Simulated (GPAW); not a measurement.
# NbRu (P4/mmm) in GPAW: a series of runs

Aim: see how the results for NbRu move with the level of theory and the settings. Levels: PBEsol, PBEsol+D3, PBEsol+D3(BJ), PBEsol+D3(BJ)+ATM, PBEsol+D4. Tasks: relaxation of cell and atoms.

All numbers are computed with GPAW 26.7.0; they aren't measurements. Logs are shortened: lines on timing, memory, paths and dates and some standing lists are left out, and cuts for length are marked. The log counts tension as positive stress, the text compression.

## (1) Starting point

It takes space group P4/mmm (No. 123, tetragonal). The conventional cell has a = 3.000 Å, b = 3.000 Å, c = 3.380 Å, α = 90.00°, β = 90.00°, γ = 90.00°. Ru (site symmetry 4/mmm) has 8 Nb at 2.71 Å and 4 Ru at 3.00 Å as nearest neighbours. Nb (site symmetry 4/mmm) has 8 Ru at 2.71 Å and 4 Nb at 3.00 Å as nearest neighbours.

## (2) Relaxation of cell and atoms, PBEsol

Input file run.py:

```python
from ase import Atoms
from ase.filters import FrechetCellFilter
from ase.io import write
from ase.optimize import BFGS
from gpaw import GPAW, PW, setup_paths

setup_paths.insert(0, '.')

atoms = Atoms(['Ru', 'Nb'],
              cell=[[3.0, 0.0, 0.0],
                    [0.0, 3.0, 0.0],
                    [0.0, 0.0, 3.38]],
              scaled_positions=[[0.5, 0.5, 0.5],
                                [0.0, 0.0, 0.0]],
              pbc=True)

calc = GPAW(mode=PW(600),
            xc='PBEsol',
            kpts={'size': (8, 8, 7), 'gamma': True},
            occupations={'name': 'fermi-dirac', 'width': 0.05},
            nbands=28,
            convergence={'density': 1e-05, 'forces': 0.0001},
            maxiter=150,
            txt='gpaw.txt')
atoms.calc = calc
opt = BFGS(FrechetCellFilter(atoms), trajectory='relax.traj', logfile='-')
done = opt.run(fmax=0.02, steps=60)
calc.write('gs.gpw')
write('result.traj', atoms)
print('Converged:', done)
print('Cell:', atoms.cell.cellpar().round(4))
print('Volume:', round(atoms.get_volume(), 4))
print(atoms.get_scaled_positions().round(5))
```

Potentials or basis: PAW data sets generated in the run's folder for this functional, pw.

On the command line:

```console
$ gpaw-setup -f PBEsol Nb Ru
$ OMP_NUM_THREADS=1 python run.py
```

gpaw.txt:

```text
__  _  _
 | _ |_)|_||  |
 |__||  | ||/\| - 26.7.0

Input parameters:
  mode=PW(ecut=600.0),
  convergence={'density': 1e-05, 'forces': 0.0001},
  kpts=MonkhorstPack(size=(8, 8, 7), gamma=True),
  maxiter=150,
  nbands=28,
  occupations=Occupations(name='fermi-dirac', width=0.05),
  xc=XC(name='PBEsol')

Diagonalizing LCAO Hamiltonian
Converting LCAO to pw mode
   .------.
  /|      |
 * |      |
 | | Ru   |
 | .------.
 |/      /
 Nb-----*

Atoms  # Å, Bohr magnetons
|   | symbol |        x |        y |        z |    initial magnetic moments |
|---|--------|----------|----------|----------|-----------------------------|
| 0 |     Ru | 1.500000 | 1.500000 | 1.690000 | ( 0.0000,  0.0000,  0.0000) |
| 1 |     Nb | 0.000000 | 0.000000 | 0.000000 | ( 0.0000,  0.0000,  0.0000) |

Unit cell  # Å
| periodic |        x |        y |        z |  lengths |    angles |
|----------|----------|----------|----------|----------|-----------|
|      yes | 3.000000 | 0.000000 | 0.000000 | 3.000000 | 90.000000 |
|      yes | 0.000000 | 3.000000 | 0.000000 | 3.000000 | 90.000000 |
|      yes | 0.000000 | 0.000000 | 3.380000 | 3.380000 | 90.000000 |

Number of symmetries: 16
Symmetry operations  # r_c * U_cc + t_c -> r_c
|    | kind |            matrix            |
|----|------|------------------------------|
|  0 |  E   |  1, 0, 0,  0, 1, 0,  0, 0, 1 |
|  1 |  σ   |  1, 0, 0,  0, 1, 0,  0, 0,-1 |
|  2 |  σ   |  1, 0, 0,  0,-1, 0,  0, 0, 1 |
|  3 |  C2  |  1, 0, 0,  0,-1, 0,  0, 0,-1 |
|  4 |  σ   |  0, 1, 0,  1, 0, 0,  0, 0, 1 |
|  5 |  C2  |  0, 1, 0,  1, 0, 0,  0, 0,-1 |
|  6 |  C4  |  0, 1, 0, -1, 0, 0,  0, 0, 1 |
|  7 |  S4  |  0, 1, 0, -1, 0, 0,  0, 0,-1 |
|  8 |  C4  |  0,-1, 0,  1, 0, 0,  0, 0, 1 |
|  9 |  S4  |  0,-1, 0,  1, 0, 0,  0, 0,-1 |
| 10 |  σ   |  0,-1, 0, -1, 0, 0,  0, 0, 1 |
| 11 |  C2  |  0,-1, 0, -1, 0, 0,  0, 0,-1 |
| 12 |  σ   | -1, 0, 0,  0, 1, 0,  0, 0, 1 |
| 13 |  C2  | -1, 0, 0,  0, 1, 0,  0, 0,-1 |
[... 198 lines left out ...]
Stress tensor  # eV/Ang^3
|         x |         y |         z |
|-----------|-----------|-----------|
| -0.018982 |  0.000000 |  0.000000 |
|  0.000000 | -0.018982 |  0.000000 |
|  0.000000 |  0.000000 | -0.024369 |

Forces  # eV/Ang
|        x |        y |       z |
|----------|----------|---------|
| -0.00000 | -0.00000 | 0.00000 |  # Ru   0
|  0.00000 |  0.00000 | 0.00000 |  # Nb   1

Interpolating wave functions to new cell
   .------.
  /|      |
 * |      |
 | | Ru   |
 | .------.
 |/      /
 Nb-----*

Atoms  # Å, Bohr magnetons
|   | symbol |        x |        y |        z |    initial magnetic moments |
|---|--------|----------|----------|----------|-----------------------------|
| 0 |     Ru | 1.503097 | 1.503097 | 1.694480 | ( 0.0000,  0.0000,  0.0000) |
| 1 |     Nb | 0.000000 | 0.000000 | 0.000000 | ( 0.0000,  0.0000,  0.0000) |

Unit cell  # Å
| periodic |        x |        y |        z |  lengths |    angles |
|----------|----------|----------|----------|----------|-----------|
|      yes | 3.006193 | 0.000000 | 0.000000 | 3.006193 | 90.000000 |
|      yes | 0.000000 | 3.006193 | 0.000000 | 3.006193 | 90.000000 |
|      yes | 0.000000 | 0.000000 | 3.388961 | 3.388961 | 90.000000 |

Number of symmetries: 16
Symmetry operations  # r_c * U_cc + t_c -> r_c
|    | kind |            matrix            |
|----|------|------------------------------|
|  0 |  E   |  1, 0, 0,  0, 1, 0,  0, 0, 1 |
|  1 |  σ   |  1, 0, 0,  0, 1, 0,  0, 0,-1 |
|  2 |  σ   |  1, 0, 0,  0,-1, 0,  0, 0, 1 |
|  3 |  C2  |  1, 0, 0,  0,-1, 0,  0, 0,-1 |
|  4 |  σ   |  0, 1, 0,  1, 0, 0,  0, 0, 1 |
|  5 |  C2  |  0, 1, 0,  1, 0, 0,  0, 0,-1 |
|  6 |  C4  |  0, 1, 0, -1, 0, 0,  0, 0, 1 |
|  7 |  S4  |  0, 1, 0, -1, 0, 0,  0, 0,-1 |
|  8 |  C4  |  0,-1, 0,  1, 0, 0,  0, 0, 1 |
|  9 |  S4  |  0,-1, 0,  1, 0, 0,  0, 0,-1 |
| 10 |  σ   |  0,-1, 0, -1, 0, 0,  0, 0, 1 |
| 11 |  C2  |  0,-1, 0, -1, 0, 0,  0, 0,-1 |
| 12 |  σ   | -1, 0, 0,  0, 1, 0,  0, 0, 1 |
| 13 |  C2  | -1, 0, 0,  0, 1, 0,  0, 0,-1 |
[... 196 lines left out ...]
Stress tensor  # eV/Ang^3
|         x |         y |         z |
|-----------|-----------|-----------|
| -0.008160 |  0.000000 |  0.000000 |
|  0.000000 | -0.008160 |  0.000000 |
|  0.000000 |  0.000000 | -0.012546 |

Forces  # eV/Ang
|       x |       y |       z |
|---------|---------|---------|
| 0.00000 | 0.00000 | 0.00000 |  # Ru   0
| 0.00000 | 0.00000 | 0.00000 |  # Nb   1

Interpolating wave functions to new cell

            Ru

       Nb

Atoms  # Å, Bohr magnetons
|   | symbol |        x |        y |        z |    initial magnetic moments |
|---|--------|----------|----------|----------|-----------------------------|
| 0 |     Ru | 1.505657 | 1.505657 | 1.698914 | ( 0.0000,  0.0000,  0.0000) |
| 1 |     Nb | 0.000000 | 0.000000 | 0.000000 | ( 0.0000,  0.0000,  0.0000) |

Unit cell  # Å
| periodic |         x |         y |         z |  lengths |    angles |
|----------|-----------|-----------|-----------|----------|-----------|
|      yes |  3.011314 |  0.000000 |  0.000000 | 3.011314 | 90.000000 |
|      yes | -0.000000 |  3.011314 | -0.000000 | 3.011314 | 90.000000 |
|      yes |  0.000000 | -0.000000 |  3.397829 | 3.397829 | 90.000000 |

Number of symmetries: 16
Symmetry operations  # r_c * U_cc + t_c -> r_c
|    | kind |            matrix            |
|----|------|------------------------------|
|  0 |  E   |  1, 0, 0,  0, 1, 0,  0, 0, 1 |
|  1 |  σ   |  1, 0, 0,  0, 1, 0,  0, 0,-1 |
|  2 |  σ   |  1, 0, 0,  0,-1, 0,  0, 0, 1 |
|  3 |  C2  |  1, 0, 0,  0,-1, 0,  0, 0,-1 |
|  4 |  σ   |  0, 1, 0,  1, 0, 0,  0, 0, 1 |
|  5 |  C2  |  0, 1, 0,  1, 0, 0,  0, 0,-1 |
|  6 |  C4  |  0, 1, 0, -1, 0, 0,  0, 0, 1 |
|  7 |  S4  |  0, 1, 0, -1, 0, 0,  0, 0,-1 |
|  8 |  C4  |  0,-1, 0,  1, 0, 0,  0, 0, 1 |
|  9 |  S4  |  0,-1, 0,  1, 0, 0,  0, 0,-1 |
| 10 |  σ   |  0,-1, 0, -1, 0, 0,  0, 0, 1 |
| 11 |  C2  |  0,-1, 0, -1, 0, 0,  0, 0,-1 |
| 12 |  σ   | -1, 0, 0,  0, 1, 0,  0, 0, 1 |
| 13 |  C2  | -1, 0, 0,  0, 1, 0,  0, 0,-1 |
[... 188 lines left out ...]
|         20 |        23.077 |     0.000 |
|         21 |        23.077 |     0.000 |
|        ... |               |           |
|         27 |        34.214 |     0.000 |

No gap
No difference between direct/indirect transitions

Stress tensor  # eV/Ang^3
|        x |        y |         z |
|----------|----------|-----------|
| 0.001053 | 0.000000 |  0.000000 |
| 0.000000 | 0.001053 |  0.000000 |
| 0.000000 | 0.000000 | -0.002002 |

Forces  # eV/Ang
|        x |       y |       z |
|----------|---------|---------|
|  0.00000 | 0.00000 | 0.00000 |  # Ru   0
| -0.00000 | 0.00000 | 0.00000 |  # Nb   1

Interpolating wave functions to new cell

            Ru

       Nb

Atoms  # Å, Bohr magnetons
|   | symbol |        x |        y |        z |    initial magnetic moments |
|---|--------|----------|----------|----------|-----------------------------|
| 0 |     Ru | 1.505543 | 1.505543 | 1.699407 | ( 0.0000,  0.0000,  0.0000) |
| 1 |     Nb | 0.000000 | 0.000000 | 0.000000 | ( 0.0000,  0.0000,  0.0000) |

Unit cell  # Å
| periodic |         x |         y |         z |  lengths |    angles |
|----------|-----------|-----------|-----------|----------|-----------|
|      yes |  3.011086 | -0.000000 | -0.000000 | 3.011086 | 90.000000 |
|      yes | -0.000000 |  3.011086 | -0.000000 | 3.011086 | 90.000000 |
|      yes |  0.000000 | -0.000000 |  3.398815 | 3.398815 | 90.000000 |

Number of symmetries: 16
Symmetry operations  # r_c * U_cc + t_c -> r_c
|    | kind |            matrix            |
|----|------|------------------------------|
|  0 |  E   |  1, 0, 0,  0, 1, 0,  0, 0, 1 |
|  1 |  σ   |  1, 0, 0,  0, 1, 0,  0, 0,-1 |
|  2 |  σ   |  1, 0, 0,  0,-1, 0,  0, 0, 1 |
|  3 |  C2  |  1, 0, 0,  0,-1, 0,  0, 0,-1 |
|  4 |  σ   |  0, 1, 0,  1, 0, 0,  0, 0, 1 |
|  5 |  C2  |  0, 1, 0,  1, 0, 0,  0, 0,-1 |
|  6 |  C4  |  0, 1, 0, -1, 0, 0,  0, 0, 1 |
|  7 |  S4  |  0, 1, 0, -1, 0, 0,  0, 0,-1 |
|  8 |  C4  |  0,-1, 0,  1, 0, 0,  0, 0, 1 |
|  9 |  S4  |  0,-1, 0,  1, 0, 0,  0, 0,-1 |
| 10 |  σ   |  0,-1, 0, -1, 0, 0,  0, 0, 1 |
| 11 |  C2  |  0,-1, 0, -1, 0, 0,  0, 0,-1 |
| 12 |  σ   | -1, 0, 0,  0, 1, 0,  0, 0, 1 |
| 13 |  C2  | -1, 0, 0,  0, 1, 0,  0, 0,-1 |
[... 193 lines left out ...]
Stress tensor  # eV/Ang^3
|         x |         y |         z |
|-----------|-----------|-----------|
|  0.001134 | -0.000000 |  0.000000 |
| -0.000000 |  0.001134 |  0.000000 |
|  0.000000 |  0.000000 | -0.001484 |

Forces  # eV/Ang
|        x |        y |       z |
|----------|----------|---------|
| -0.00000 | -0.00000 | 0.00000 |  # Ru   0
|  0.00000 | -0.00000 | 0.00000 |  # Nb   1

Interpolating wave functions to new cell

            Ru

       Nb

Atoms  # Å, Bohr magnetons
|   | symbol |         x |         y |         z |    initial magnetic moments |
|---|--------|-----------|-----------|-----------|-----------------------------|
| 0 |     Ru |  1.504538 |  1.504538 |  1.701744 | ( 0.0000,  0.0000,  0.0000) |
| 1 |     Nb | -0.000000 | -0.000000 | -0.000000 | ( 0.0000,  0.0000,  0.0000) |

Unit cell  # Å
| periodic |        x |         y |         z |  lengths |    angles |
|----------|----------|-----------|-----------|----------|-----------|
|      yes | 3.009076 |  0.000000 |  0.000000 | 3.009076 | 90.000000 |
|      yes | 0.000000 |  3.009076 | -0.000000 | 3.009076 | 90.000000 |
|      yes | 0.000000 | -0.000000 |  3.403488 | 3.403488 | 90.000000 |

Number of symmetries: 16
Symmetry operations  # r_c * U_cc + t_c -> r_c
|    | kind |            matrix            |
|----|------|------------------------------|
|  0 |  E   |  1, 0, 0,  0, 1, 0,  0, 0, 1 |
|  1 |  σ   |  1, 0, 0,  0, 1, 0,  0, 0,-1 |
|  2 |  σ   |  1, 0, 0,  0,-1, 0,  0, 0, 1 |
|  3 |  C2  |  1, 0, 0,  0,-1, 0,  0, 0,-1 |
|  4 |  σ   |  0, 1, 0,  1, 0, 0,  0, 0, 1 |
|  5 |  C2  |  0, 1, 0,  1, 0, 0,  0, 0,-1 |
|  6 |  C4  |  0, 1, 0, -1, 0, 0,  0, 0, 1 |
|  7 |  S4  |  0, 1, 0, -1, 0, 0,  0, 0,-1 |
|  8 |  C4  |  0,-1, 0,  1, 0, 0,  0, 0, 1 |
|  9 |  S4  |  0,-1, 0,  1, 0, 0,  0, 0,-1 |
| 10 |  σ   |  0,-1, 0, -1, 0, 0,  0, 0, 1 |
| 11 |  C2  |  0,-1, 0, -1, 0, 0,  0, 0,-1 |
| 12 |  σ   | -1, 0, 0,  0, 1, 0,  0, 0, 1 |
| 13 |  C2  | -1, 0, 0,  0, 1, 0,  0, 0,-1 |
[... 187 lines left out ...]
|         20 |        23.095 |     0.000 |
|         21 |        23.095 |     0.000 |
|        ... |               |           |
|         27 |        34.234 |     0.000 |

No gap
No difference between direct/indirect transitions

Stress tensor  # eV/Ang^3
|         x |         y |        z |
|-----------|-----------|----------|
|  0.000442 | -0.000000 | 0.000000 |
| -0.000000 |  0.000442 | 0.000000 |
|  0.000000 |  0.000000 | 0.000232 |

Forces  # eV/Ang
|       x |        y |       z |
|---------|----------|---------|
| 0.00000 |  0.00000 | 0.00000 |  # Ru   0
| 0.00000 | -0.00000 | 0.00000 |  # Nb   1

# Writing to gs.gpw (mode='')
```

It took 1.9 min on 1 thread of Arm Neoverse V2, shared host; peak memory 0.26 GiB.

What came out:

```yaml
Free_energy: -21.8551 eV
Relaxed_volume: 15.41 Å³/atom
Relaxed_cell: a = 3.009 Å, b = 3.009 Å, c = 3.403 Å, α = 90.00°, β = 90.00°, γ = 90.00°
Space_group_after_relaxing_to_0.05_Å: P4/mmm (No. 123)
Energy_gained_by_relaxing: 2.2 meV/atom
Ionic_steps: 5
Pressure_after_relaxing: -0.1 GPa
Band_gap_on_the_k_mesh: none (metal or under the smearing width)
```

The path:
| step | energy change (eV) | largest force (eV/Å) | pressure (GPa) | volume (Å³) |
| --- | --- | --- | --- | --- |
| 1 | 0.0000 | 0.0000 | 3.33 | 30.42 |
| 2 | -0.0033 | 0.0000 | 1.54 | 30.63 |
| 3 | -0.0043 | 0.0000 | -0.01 | 30.81 |
| 4 | -0.0044 | 0.0000 | -0.04 | 30.82 |
| 5 | -0.0044 | 0.0000 | -0.06 | 30.82 |

Final structure:
```yaml
crystal:
  lattice:
    - [3.00908, 0.00000, 0.00000]
    - [0.00000, 3.00908, 0.00000]
    - [0.00000, 0.00000, 3.40349]
  atoms:
    - { symbol: Ru, position: [0.50000, 0.50000, 0.50000] }
    - { symbol: Nb, position: [0.00000, 0.00000, 0.00000] }
```

Caveat: the real-space grid changes only in steps as the cell moves. Zero-point motion and thermal expansion aren't in these numbers.

(Part 1 of 3 ends here.)
